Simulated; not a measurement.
**Y2C: convergence with k mesh**

Input of the first run (k mesh 3 × 3 × 3); the others differ in this setting and in those tied to it:

input.yaml

```yaml
crystal:
  lattice:
    - [1.812415, 1.0463982881, 5.988]
    - [-1.812415, 1.0463982881, 5.988]
    - [0.0, -2.0927965763, 5.988]
  atoms:
    - { symbol: "Y", position: [0.751321, 0.743465, 0.735947] }
    - { symbol: "Y", position: [0.257358, 0.263164, 0.248436] }
    - { symbol: C, position: [-0.012957, 0.001033, 0.008601] }
hamiltonian:
  xc: pbesol
  pseudopotentials: { kind: paw, level: accurate }
kpoints:
  mp_grid: { grid: [3, 3, 3] }
scf:
  occupations: { method: gaussian, width: 0.1 }
output:
  forces: true
  stress: true
  eigenvalues: true
```

Potentials or basis: built-in PAW earlier set.

Launch:

```sh
$ dft run input.yaml --threads 2 --pin off --max-ram 5632MiB --backend cpu --events-out ev --progress --plain --runs-dir out
```

The cell isn't the ideal one: atoms moved at random, drawn with an rms of 0.05 Å.

Hardware: 2 threads of Arm Neoverse V2 (shared host).

| k mesh | energy less the tightest run, at zero smearing (meV/atom) | pressure (GPa) | largest force (eV/Å) | SCF cycles | CPU time (s) | peak memory (GiB) |
| --- | --- | --- | --- | --- | --- | --- |
| 3 × 3 × 3 | -0.06 | -3.84 | 1.093 | 10 | 4.5 | 0.38 |
| 4 × 4 × 4 | -4.75 | -4.09 | 1.121 | 8 | 7.4 | 0.42 |
| 5 × 5 × 5 | -1.15 | -3.83 | 1.039 | 8 | 14 | 0.48 |
| 6 × 6 × 6 | -2.41 | -3.48 | 0.972 | 10 | 27 | 0.59 |
| 8 × 8 × 8 | -0.69 | -3.62 | 1.004 | 7 | 52 | 0.93 |
| 10 × 10 × 10 | -0.47 | -3.64 | 1.015 | 8 | 100 | 1.5 |
| 12 × 12 × 12 | -0.08 | -3.64 | 1.015 | 7 | 170 | 2.3 |
| 14 × 14 × 14 | 0.00 | -3.64 | 1.013 | 8 | 280 | 3.4 |

Against the tightest run, the energy stays within 1 meV/atom from 8 × 8 × 8 on; the pressure stays within 0.1 GPa from 8 × 8 × 8 on; the largest force stays within 0.005 eV/Å from 10 × 10 × 10 on. Meshes of other sizes hit other points, so gaps and Fermi surfaces needn't settle smoothly. The tightest run that finished is the yardstick and may itself not be fully converged.

Caveat, for the tightest run too: the PAW data sets come from PBE, with cores solved anew for the run's functional, which leaves a small shift of forces and pressure.
